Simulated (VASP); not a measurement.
Crystal: ScF3.

```
CELL_PARAMETERS angstrom
4.01245 0.00000 0.00000
0.00000 4.01245 0.00000
0.00000 0.00000 4.01245
ATOMIC_POSITIONS crystal
Sc 0.00000 0.00000 0.00000
F 0.00000 0.00000 0.50000
F 0.00000 0.50000 0.00000
F 0.50000 0.00000 0.00000
```

| Item | Value |
| --- | --- |
| Program | VASP 6.6.1 |
| Task | relaxation of cell and atoms |
| Functional | PW91 |
| Potentials or basis | VASP PAW PBE potentials, release 64 (Sc_sv, F) |
| Cutoff | 600 eV |
| k mesh | 7 × 7 × 7 |
| Occupations | fermi-dirac, width 0.05 eV |
| Spin | no spin polarisation |

At the start: pressure 3.8 GPa; volume 16.15 Å³/atom.

Where does the relaxation end?

Over 3 steps the energy falls by 7.4 meV/atom and the volume is 16.79 Å³/atom (+4.0 %); space group Pm-3m (No. 221, to 0.05 Å).

Step by step:
```csv
step,energy change (eV),largest force (eV/Å),pressure (GPa),volume (Å³)
1,0.0000,0.0000,3.81,64.60
2,-0.0246,0.0000,-1.40,68.26
3,-0.0295,0.0000,0.00,67.16
```

Final structure:
```
Sc F
1.0
     4.06484    0.00000    0.00000
     0.00000    4.06484    0.00000
     0.00000    0.00000    4.06484
Sc F
1 3
Direct
  0.00000 0.00000 0.00000
  0.00000 0.00000 0.50000
  0.00000 0.50000 0.00000
  0.50000 0.00000 0.00000
```

Caveat: the PAW data sets were made with another functional, which shifts forces and pressure a little.

Time and hardware: the PW91 cell relaxation behind this (4 atoms in its input) took 23 s (wall time) on one MPI rank of Intel Xeon 6975P-C (Granite Rapids). The command was `mpirun -np 1 vasp_std > vasp.out`. The host was shared, so the time is rough.
